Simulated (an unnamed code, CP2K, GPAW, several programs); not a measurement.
**What each method gives for RbAsF6 (R-3)**

RbAsF6 (R-3) from a database structure, relaxed with r2SCAN in the unnamed code, was computed with several methods. It is trigonal, R-3 (No. 148); conventional cell a = 7.462 Å, c = 7.485 Å, 15.04 Å³ an atom. Rb is surrounded by 12 F at 2.96–3.07 Å; As is surrounded by 6 F at 1.74 Å; F is surrounded by 1 As at 1.74 Å and 2 Rb at 2.96–3.07 Å. Calculated for a static, non-magnetic cell.

```
CELL_PARAMETERS angstrom
3.73110 2.15415 2.49501
-3.73110 2.15415 2.49501
0.00000 -4.30830 2.49501
ATOMIC_POSITIONS crystal
Rb 0.50000 0.50000 0.50000
As 0.00000 0.00000 0.00000
F 0.07687 0.71303 0.80305
F 0.80305 0.07687 0.71303
F 0.28697 0.19695 0.92313
F 0.19695 0.92313 0.28697
F 0.92313 0.28697 0.19695
F 0.71303 0.80305 0.07687
```

Gaps and times are for a single point on this cell; volume and bulk modulus come from each method's own relaxation or energy curve at fixed shape, which is too stiff where a cell has free coordinates or axes. Times are rough, from shared hosts (Arm Neoverse V2), and each method has its own mesh and cell size. A double dagger marks a value from a curve with shape and coordinates held. Gaps from k meshes are read at a limited set of points (mesh, symmetry points, PBE's band edges), so each method's own least gap may be somewhat smaller. Minimal bases can be far off for gaps. GLLB-SC's gap includes the derivative discontinuity. d marks a direct gap, i an indirect one (no mark: not told apart), a dash a value that wasn't computed or didn't pass its checks.

| method | kind | gap (eV) | own volume (Å³/atom) | bulk modulus (GPa) | atoms computed | processor time |
| --- | --- | --- | --- | --- | --- | --- |
| light PBE (260 eV, its own mesh) | light plane-wave | 5.73 d | – | – | 8 | 1.3 s |
| PBE | semilocal | 5.78 d | 17.09 | 71‡ | 8 | 10 s |
| PBE/SZV (CP2K) | small basis | 4.56 d | – | – | 8 | – |
| r2SCAN | semilocal | 6.64 d | 15.04 | 94‡ | 8 | 25 s |
| PBE/DZVP (CP2K) | small basis | 5.53 d | 16.37‡ | 70‡ | 8 | – |
| GLLB-SC (GPAW) | model potential | 9.58 | – | – | 8 | – |

Against r2SCAN (6.64 eV) the nearest gap at the points sampled is that of PBE (-0.86 eV) and the farthest that of GLLB-SC (GPAW) (+2.94 eV). r2SCAN is only a yardstick of convenience: semilocal gaps usually lie below measured ones, which GLLB-SC and hybrids aim to mend.

Volumes against r2SCAN's: PBE +13.6 %.

Spin-orbit coupling is left out.
